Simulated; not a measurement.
# NbH2: equal strain of all cell vectors

How does NbH2 answer equal strain of all cell vectors between -4.5 and +4.5 %? At each strain the shape is held and the atoms relax, within the symmetry that is left.

Method: DFT PBE, scalar-relativistic, plane waves, PAW.

2 further runs of the same task are left out: 2 set aside as unsound or not needed.

### 1 The structure to begin with

The structure is cubic, space group Fm-3m (No. 225). The conventional cell has a = 4.560 Å, b = 4.560 Å, c = 4.560 Å, α = 90.00°, β = 90.00°, γ = 90.00°. Around Nb (site symmetry m-3m) lie 8 H at 1.97 Å. Around H (site symmetry -43m) lie 4 Nb at 1.97 Å.

As a file:

```
Nb H
1.0
     2.27993    2.27993    0.00000
    -2.27993    2.27993    0.00000
     0.00000    0.00000    4.55986
Nb H
2 4
Direct
  0.00000 0.00000 0.00000
  0.50000 0.50000 0.50000
  0.00000 0.50000 0.75000
  0.50000 0.00000 0.75000
  0.50000 0.00000 0.25000
  0.00000 0.50000 0.25000
```

### 2 The unstrained reference

File input.yaml:

```yaml
crystal:
  lattice:
    - [2.2799277583, 2.2799277583, 0.0]
    - [-2.2799277583, 2.2799277583, 0.0]
    - [0.0, 0.0, 4.5598555166]
  atoms:
    - { symbol: Nb, position: [0.0, 0.0, 0.0] }
    - { symbol: Nb, position: [0.5, 0.5, 0.5] }
    - { symbol: H, position: [0.0, 0.5, 0.75] }
    - { symbol: H, position: [0.5, 0.0, 0.75] }
    - { symbol: H, position: [0.5, 0.0, 0.25] }
    - { symbol: H, position: [0.0, 0.5, 0.25] }
basis:
  ecutwfc: 420
kpoints:
  mp_grid: { grid: [12, 12, 8] }
hamiltonian:
  xc: pbe
scf:
  occupations: { method: gaussian, width: 0.1 }
output:
  forces: true
  stress: true
  eigenvalues: true
```

The log of the run, shortened:

```text
Warning: RAYON_NUM_THREADS=1 ignored (pool sized by the plan → 1); use --threads N
[...]
Pseudopotentials: kind: paw
Pseudopotential: Nb, paw, valence charge 13, recommended cutoff 420 eV (normal), Nb.paw
Pseudopotential: H, paw, valence charge 1, recommended cutoff 420 eV (normal), H.paw
Functional definition: PBE
[...]
Crystal: 6 atoms, lattice volume = 47.405 Å³
Basis set: ecut = 420 eV, 927 PW (Γ), exchange–correlation on 48×48×64 points (8 copies of the dense FFT grid, shifted against one another)
Bands: 21, of which v1, the nominal top of the filled ones, is band 15 counted from 1 (14 counted from 0)
Symmetry: 32 space group operations
Space group: Fm-3m (ITA 225), of the structure as read, at distance tolerance 3.6e-5 Å
k-points: 140 of 1152
[...]
SCF iter   1: F=—  HF=-9169.527209 eV  |F-HF|=—  |Δ(HF+E_count)|=         —  Δρ=1.85e-3  dr2=1.20e-3  ethr=1.77e-3  ⟨swp⟩=5.1  Hψ=13539  notcnv=0  defer=4
[...]
SCF iter   6: F=-9169.528652 eV  HF=-9169.528652 eV  |F-HF|=5.71e-10  |Δ(HF+E_count)|=   3.44e-9  Δρ=2.62e-6  dr2=1.91e-9  ethr=1.38e-10  ⟨swp⟩=4.9  Hψ=10801  notcnv=0
[...]
SCF converged after 6 iterations
Free energy (F): -9169.528652 eV
[...]
E sigma→0 (E₀):  -9169.523649 eV
Entropy (-TS):   -0.010007 eV (-1.668 meV/atom)
Fermi energy:    15.211825 eV
[...]
--- Forces (eV/Å), atoms counted from 1 ---
  atom   1  Nb     0.00000000     0.00000000     0.00000000
  atom   2  Nb     0.00000000     0.00000000    -0.00000000
  atom   3  H      0.00000000    -0.00000000     0.00000000
  atom   4  H      0.00000000    -0.00000000    -0.00000000
  atom   5  H      0.00000000    -0.00000000     0.00000000
  atom   6  H      0.00000000    -0.00000000    -0.00000000
[...]
--- Stress (GPa, compression-positive) ---
        0.011591      -0.000000       0.000000
        0.000000       0.011591       0.000000
        0.000000       0.000000       0.002678
  P = ⅓ Tr σ = 0.0086 GPa (0.086 kbar)
--- Band table (eV; the first three rows and the last of 140) ---
  k-point 0: bands = ["-40.2264", "-40.1128", "-16.6723", "-16.2336", "-16.2336", "-16.0056", "-16.0056", "-16.0034", "4.4806", "7.6271", "10.1117", "10.8581", "13.8394", "13.8410", "13.8410", "13.9500", "16.4420", "16.4435", "17.9790", "18.0526", "18.0526"]
[...]
```

It took 6.2 s on 1 thread of an x86-64 CPU, shared host; peak memory 0.45 GiB.

The crystal is set up in a cell of 6 atoms whose axes suit the strains; its energy is the zero of the series.

### 3 At -1.5 %

input.yaml: that of step 2 with these lines changed.

```diff
@@ -2,5 +2,5 @@
   lattice:
-    - [2.2799277583, 2.2799277583, 0.0]
-    - [-2.2799277583, 2.2799277583, 0.0]
-    - [0.0, 0.0, 4.5598555166]
+    - [2.2457288419, 2.2457288419, 0.0]
+    - [-2.2457288419, 2.2457288419, 0.0]
+    - [0.0, 0.0, 4.4914576839]
   atoms:
```

The log of the run, shortened:

```text
Warning: RAYON_NUM_THREADS=1 ignored (pool sized by the plan → 1); use --threads N
[...]
[... 4 set-up lines as earlier in the session ...]
[...]
Crystal: 6 atoms, lattice volume = 45.304 Å³
Basis set: ecut = 420 eV, 903 PW (Γ), exchange–correlation on 48×48×64 points (8 copies of the dense FFT grid, shifted against one another)
Bands: 21, of which v1, the nominal top of the filled ones, is band 15 counted from 1 (14 counted from 0)
[... 2 set-up lines as earlier in the session ...]
k-points: 140 of 1152
[...]
SCF iter   1: F=—  HF=-9169.471261 eV  |F-HF|=—  |Δ(HF+E_count)|=         —  Δρ=1.95e-3  dr2=1.54e-3  ethr=1.77e-3  ⟨swp⟩=5.0  Hψ=13490  notcnv=0  defer=9
[...]
SCF iter   6: F=-9169.472472 eV  HF=-9169.472472 eV  |F-HF|=8.26e-10  |Δ(HF+E_count)|=   1.30e-9  Δρ=2.84e-6  dr2=3.52e-9  ethr=2.39e-10  ⟨swp⟩=5.1  Hψ=10435  notcnv=0
[...]
SCF converged after 6 iterations
Free energy (F): -9169.472472 eV
[...]
E sigma→0 (E₀):  -9169.467771 eV
Entropy (-TS):   -0.009401 eV (-1.567 meV/atom)
Fermi energy:    16.032324 eV
[...]
--- Forces (eV/Å), atoms counted from 1 ---
  atom   1  Nb     0.00000000    -0.00000000     0.00000000
  atom   2  Nb     0.00000000    -0.00000000     0.00000000
  atom   3  H     -0.00000000    -0.00000000    -0.00000000
  atom   4  H      0.00000000    -0.00000000     0.00000000
  atom   5  H     -0.00000000    -0.00000000    -0.00000000
  atom   6  H      0.00000000    -0.00000000     0.00000000
[...]
--- Stress (GPa, compression-positive) ---
        8.894006      -0.000000       0.000000
        0.000000       8.894006       0.000000
        0.000000       0.000000       8.896153
  P = ⅓ Tr σ = 8.8947 GPa (88.947 kbar)
--- Band table (eV; the first three rows and the last of 140) ---
[... band rows left out ...]
[...]
```

Run time: 5.9 s. Hardware: 1 thread of an x86-64 CPU, shared host; peak memory 0.45 GiB.

The cell is held at each strain. Atoms start from the nearest strain of the same sign that is done. Symmetry fixes all atoms here, so a single point is enough.

### 4 Strain +1.5 %

input.yaml: that of step 3 with these lines changed.

```diff
@@ -2,5 +2,5 @@
   lattice:
-    - [2.2457288419, 2.2457288419, 0.0]
-    - [-2.2457288419, 2.2457288419, 0.0]
-    - [0.0, 0.0, 4.4914576839]
+    - [2.3141266747, 2.3141266747, 0.0]
+    - [-2.3141266747, 2.3141266747, 0.0]
+    - [0.0, 0.0, 4.6282533494]
   atoms:
```

The log of the run, shortened:

```text
Warning: RAYON_NUM_THREADS=1 ignored (pool sized by the plan → 1); use --threads N
[...]
[... 4 set-up lines as earlier in the session ...]
[...]
Crystal: 6 atoms, lattice volume = 49.570 Å³
Basis set: ecut = 420 eV, 999 PW (Γ), exchange–correlation on 48×48×64 points (8 copies of the dense FFT grid, shifted against one another)
Bands: 21, of which v1, the nominal top of the filled ones, is band 15 counted from 1 (14 counted from 0)
[... 1 set-up line as earlier in the session ...]
Space group: Fm-3m (ITA 225), of the structure as read, at distance tolerance 3.7e-5 Å
k-points: 140 of 1152
[...]
SCF iter   1: F=—  HF=-9169.476158 eV  |F-HF|=—  |Δ(HF+E_count)|=         —  Δρ=2.20e-3  dr2=1.51e-3  ethr=1.77e-3  ⟨swp⟩=5.1  Hψ=13630  notcnv=0  defer=2
[...]
SCF iter   6: F=-9169.477682 eV  HF=-9169.477682 eV  |F-HF|=6.18e-11  |Δ(HF+E_count)|=   1.33e-8  Δρ=2.02e-6  dr2=1.44e-9  ethr=2.93e-10  ⟨swp⟩=4.9  Hψ=10975  notcnv=0
[...]
SCF converged after 6 iterations
Free energy (F): -9169.477682 eV
[...]
E sigma→0 (E₀):  -9169.472367 eV
Entropy (-TS):   -0.010630 eV (-1.772 meV/atom)
Fermi energy:    14.431945 eV
[...]
--- Forces (eV/Å), atoms counted from 1 ---
  atom   1  Nb     0.00000000     0.00000000     0.00000000
  atom   2  Nb     0.00000000     0.00000000     0.00000000
  atom   3  H     -0.00000000     0.00000000     0.00000000
  atom   4  H     -0.00000000     0.00000000     0.00000000
  atom   5  H     -0.00000000     0.00000000    -0.00000000
  atom   6  H     -0.00000000     0.00000000    -0.00000000
[...]
--- Stress (GPa, compression-positive) ---
       -7.270372       0.000000       0.000000
        0.000000      -7.270372       0.000000
        0.000000       0.000000      -7.287996
  P = ⅓ Tr σ = -7.2762 GPa (-72.762 kbar)
--- Band table (eV; the first three rows and the last of 140) ---
[... band rows left out ...]
[...]
```

It took 6.2 s on 1 thread of an x86-64 CPU, shared host; peak memory 0.45 GiB.

### 5 At -3.0 %

input.yaml: that of step 4 with these lines changed.

```diff
@@ -2,5 +2,5 @@
   lattice:
-    - [2.3141266747, 2.3141266747, 0.0]
-    - [-2.3141266747, 2.3141266747, 0.0]
-    - [0.0, 0.0, 4.6282533494]
+    - [2.2115299256, 2.2115299256, 0.0]
+    - [-2.2115299256, 2.2115299256, 0.0]
+    - [0.0, 0.0, 4.4230598511]
   atoms:
```

The log of the run, shortened:

```text
Warning: RAYON_NUM_THREADS=1 ignored (pool sized by the plan → 1); use --threads N
[...]
[... 4 set-up lines as earlier in the session ...]
[...]
Crystal: 6 atoms, lattice volume = 43.265 Å³
Basis set: ecut = 420 eV, 855 PW (Γ), exchange–correlation on 48×48×60 points (8 copies of the dense FFT grid, shifted against one another)
Bands: 21, of which v1, the nominal top of the filled ones, is band 15 counted from 1 (14 counted from 0)
[... 1 set-up line as earlier in the session ...]
Space group: Fm-3m (ITA 225), of the structure as read, at distance tolerance 3.5e-5 Å
k-points: 140 of 1152
[...]
SCF iter   1: F=—  HF=-9169.292539 eV  |F-HF|=—  |Δ(HF+E_count)|=         —  Δρ=2.62e-3  dr2=2.57e-3  ethr=1.77e-3  ⟨swp⟩=5.1  Hψ=13572  notcnv=0  defer=9
[...]
SCF iter   6: F=-9169.293287 eV  HF=-9169.293287 eV  |F-HF|=3.27e-11  |Δ(HF+E_count)|=   2.31e-9  Δρ=8.38e-7  dr2=2.73e-10  ethr=2.58e-11  ⟨swp⟩=4.3  Hψ=10277  notcnv=0
[...]
SCF converged after 6 iterations
Free energy (F): -9169.293287 eV
[...]
E sigma→0 (E₀):  -9169.288886 eV
Entropy (-TS):   -0.008804 eV (-1.467 meV/atom)
Fermi energy:    16.896020 eV
[...]
--- Forces (eV/Å), atoms counted from 1 ---
  atom   1  Nb     0.00000000    -0.00000000    -0.00000000
  atom   2  Nb     0.00000000    -0.00000000    -0.00000000
  atom   3  H      0.00000000    -0.00000000    -0.00000000
  atom   4  H      0.00000000     0.00000000    -0.00000000
  atom   5  H      0.00000000    -0.00000000    -0.00000000
  atom   6  H     -0.00000000     0.00000000     0.00000000
[...]
--- Stress (GPa, compression-positive) ---
       19.668331      -0.000000      -0.000000
        0.000000      19.668331       0.000000
       -0.000000       0.000000      19.684318
  P = ⅓ Tr σ = 19.6737 GPa (196.737 kbar)
--- Band table (eV; the first three rows and the last of 140) ---
[... band rows left out ...]
[...]
```

It took 5.7 s on 1 thread of an x86-64 CPU, shared host; peak memory 0.41 GiB.

### 6 At +3.0 %

input.yaml: that of step 5 with these lines changed.

```diff
@@ -2,5 +2,5 @@
   lattice:
-    - [2.2115299256, 2.2115299256, 0.0]
-    - [-2.2115299256, 2.2115299256, 0.0]
-    - [0.0, 0.0, 4.4230598511]
+    - [2.3483255911, 2.3483255911, 0.0]
+    - [-2.3483255911, 2.3483255911, 0.0]
+    - [0.0, 0.0, 4.6966511821]
   atoms:
```

The log of the run, shortened:

```text
Warning: RAYON_NUM_THREADS=1 ignored (pool sized by the plan → 1); use --threads N
[...]
[... 4 set-up lines as earlier in the session ...]
[...]
Crystal: 6 atoms, lattice volume = 51.801 Å³
Basis set: ecut = 420 eV, 1023 PW (Γ), exchange–correlation on 48×48×64 points (8 copies of the dense FFT grid, shifted against one another)
Bands: 21, of which v1, the nominal top of the filled ones, is band 15 counted from 1 (14 counted from 0)
[... 2 set-up lines as earlier in the session ...]
k-points: 140 of 1152
[...]
SCF iter   1: F=—  HF=-9169.332022 eV  |F-HF|=—  |Δ(HF+E_count)|=         —  Δρ=2.51e-3  dr2=1.97e-3  ethr=1.77e-3  ⟨swp⟩=5.0  Hψ=13559  notcnv=0  defer=2
[...]
SCF iter   6: F=-9169.333455 eV  HF=-9169.333455 eV  |F-HF|=4.04e-10  |Δ(HF+E_count)|=   2.10e-8  Δρ=1.36e-6  dr2=4.36e-10  ethr=1.90e-10  ⟨swp⟩=4.8  Hψ=10718  notcnv=0
[...]
SCF converged after 6 iterations
Free energy (F): -9169.333455 eV
[...]
E sigma→0 (E₀):  -9169.327815 eV
Entropy (-TS):   -0.011280 eV (-1.880 meV/atom)
Fermi energy:    13.690225 eV
[...]
--- Forces (eV/Å), atoms counted from 1 ---
  atom   1  Nb     0.00000000     0.00000000     0.00000000
  atom   2  Nb    -0.00000000     0.00000000     0.00000000
  atom   3  H      0.00000000     0.00000000     0.00000000
  atom   4  H      0.00000000     0.00000000    -0.00000000
  atom   5  H      0.00000000     0.00000000     0.00000000
  atom   6  H      0.00000000     0.00000000    -0.00000000
[...]
--- Stress (GPa, compression-positive) ---
      -13.196100       0.000000       0.000000
        0.000000     -13.196100       0.000000
        0.000000       0.000000     -13.220511
  P = ⅓ Tr σ = -13.2042 GPa (-132.042 kbar)
--- Band table (eV; the first three rows and the last of 140) ---
[... band rows left out ...]
[...]
```

Wall time 6.4 s (1 thread of an x86-64 CPU, shared host); peak memory 0.46 GiB.

### 7 The cell strained by -4.5 %

input.yaml: that of step 6 with these lines changed.

```diff
@@ -2,5 +2,5 @@
   lattice:
-    - [2.3483255911, 2.3483255911, 0.0]
-    - [-2.3483255911, 2.3483255911, 0.0]
-    - [0.0, 0.0, 4.6966511821]
+    - [2.1773310092, 2.1773310092, 0.0]
+    - [-2.1773310092, 2.1773310092, 0.0]
+    - [0.0, 0.0, 4.3546620184]
   atoms:
```

The log of the run, shortened:

```text
Warning: RAYON_NUM_THREADS=1 ignored (pool sized by the plan → 1); use --threads N
[...]
[... 4 set-up lines as earlier in the session ...]
[...]
Crystal: 6 atoms, lattice volume = 41.289 Å³
Basis set: ecut = 420 eV, 799 PW (Γ), exchange–correlation on 48×48×60 points (8 copies of the dense FFT grid, shifted against one another)
Bands: 21, of which v1, the nominal top of the filled ones, is band 15 counted from 1 (14 counted from 0)
[... 2 set-up lines as earlier in the session ...]
k-points: 140 of 1152
[...]
SCF iter   1: F=—  HF=-9168.973331 eV  |F-HF|=—  |Δ(HF+E_count)|=         —  Δρ=3.64e-3  dr2=4.25e-3  ethr=1.77e-3  ⟨swp⟩=5.2  Hψ=13597  notcnv=0  defer=8
[...]
SCF iter   6: F=-9168.973236 eV  HF=-9168.973236 eV  |F-HF|=6.17e-10  |Δ(HF+E_count)|=   6.20e-9  Δρ=2.02e-6  dr2=6.73e-10  ethr=2.59e-10  ⟨swp⟩=5.0  Hψ=11870  notcnv=0
[...]
SCF converged after 6 iterations
Free energy (F): -9168.973236 eV
[...]
E sigma→0 (E₀):  -9168.969129 eV
Entropy (-TS):   -0.008214 eV (-1.369 meV/atom)
Fermi energy:    17.805814 eV
[...]
--- Forces (eV/Å), atoms counted from 1 ---
  atom   1  Nb    -0.00000000     0.00000000     0.00000000
  atom   2  Nb     0.00000000    -0.00000000    -0.00000000
  atom   3  H      0.00000000     0.00000000    -0.00000000
  atom   4  H      0.00000000    -0.00000000     0.00000000
  atom   5  H     -0.00000000     0.00000000    -0.00000000
  atom   6  H      0.00000000    -0.00000000     0.00000000
[...]
--- Stress (GPa, compression-positive) ---
       32.679180       0.000000       0.000000
       -0.000000      32.679180       0.000000
        0.000000       0.000000      32.712623
  P = ⅓ Tr σ = 32.6903 GPa (326.903 kbar)
--- Band table (eV; the first three rows and the last of 140) ---
[... band rows left out ...]
[...]
```

It took 5.7 s on 1 thread of an x86-64 CPU, shared host; peak memory 0.44 GiB.

### 8 At +4.5 %

input.yaml: that of step 7 with these lines changed.

```diff
@@ -2,5 +2,5 @@
   lattice:
-    - [2.1773310092, 2.1773310092, 0.0]
-    - [-2.1773310092, 2.1773310092, 0.0]
-    - [0.0, 0.0, 4.3546620184]
+    - [2.3825245074, 2.3825245074, 0.0]
+    - [-2.3825245074, 2.3825245074, 0.0]
+    - [0.0, 0.0, 4.7650490149]
   atoms:
```

The log of the run, shortened:

```text
Warning: RAYON_NUM_THREADS=1 ignored (pool sized by the plan → 1); use --threads N
[...]
[... 4 set-up lines as earlier in the session ...]
[...]
Crystal: 6 atoms, lattice volume = 54.097 Å³
Basis set: ecut = 420 eV, 1055 PW (Γ), exchange–correlation on 48×48×64 points (8 copies of the dense FFT grid, shifted against one another)
Bands: 21, of which v1, the nominal top of the filled ones, is band 15 counted from 1 (14 counted from 0)
[... 1 set-up line as earlier in the session ...]
Space group: Fm-3m (ITA 225), of the structure as read, at distance tolerance 3.8e-5 Å
k-points: 140 of 1152
[...]
SCF iter   1: F=—  HF=-9169.106850 eV  |F-HF|=—  |Δ(HF+E_count)|=         —  Δρ=2.49e-3  dr2=2.00e-3  ethr=1.77e-3  ⟨swp⟩=5.1  Hψ=13520  notcnv=0
[...]
SCF iter   6: F=-9169.108540 eV  HF=-9169.108540 eV  |F-HF|=3.98e-10  |Δ(HF+E_count)|=   2.36e-8  Δρ=1.33e-6  dr2=3.86e-10  ethr=2.16e-10  ⟨swp⟩=4.8  Hψ=10793  notcnv=0
[...]
SCF converged after 6 iterations
Free energy (F): -9169.108540 eV
[...]
E sigma→0 (E₀):  -9169.102555 eV
Entropy (-TS):   -0.011969 eV (-1.995 meV/atom)
Fermi energy:    12.984419 eV
[...]
--- Forces (eV/Å), atoms counted from 1 ---
  atom   1  Nb     0.00000000    -0.00000000     0.00000000
  atom   2  Nb     0.00000000    -0.00000000    -0.00000000
  atom   3  H      0.00000000    -0.00000000    -0.00000000
  atom   4  H     -0.00000000     0.00000000     0.00000000
  atom   5  H      0.00000000    -0.00000000    -0.00000000
  atom   6  H     -0.00000000     0.00000000     0.00000000
[...]
--- Stress (GPa, compression-positive) ---
      -17.972542      -0.000000      -0.000000
       -0.000000     -17.972542       0.000000
       -0.000000       0.000000     -18.001613
  P = ⅓ Tr σ = -17.9822 GPa (-179.822 kbar)
--- Band table (eV; the first three rows and the last of 140) ---
[... band rows left out ...]
[...]
```

Wall time 6.5 s (1 thread of an x86-64 CPU, shared host); peak memory 0.47 GiB.

### 9 The series

```
strain (%)  ΔE (meV/atom)  a (Å)  b (Å)  c (Å)     σxx     σyy     σzz
      -4.5           92.4  3.079  3.079  4.355   32.68   32.68   32.71
      -3.0           39.1  3.128  3.128  4.423   19.67   19.67   19.68
      -1.5            9.3  3.176  3.176  4.491    8.89    8.89    8.90
      +0.0            0.0  3.224  3.224  4.560    0.01    0.01    0.00
      +1.5            8.5  3.273  3.273  4.628   -7.27   -7.27   -7.29
      +3.0           32.6  3.321  3.321  4.697  -13.20  -13.20  -13.22
      +4.5           70.2  3.369  3.369  4.765  -17.97  -17.97  -18.00
```

ΔE is over the unstrained cell. Stress in GPa, positive in compression, on the Cartesian axes of the input. 

### 10 What came out

| quantity | value |
| --- | --- |
| largest energy cost | 92.4 meV/atom at -4.5 % |
| (1/V) d²E/dε² at zero strain, cubic fit | 1630 GPa |

From the curvature follows nine times the bulk modulus at fixed shape: 1630 GPa. Compression by 4.5 % costs 92.4 meV/atom and stretching 70.2.
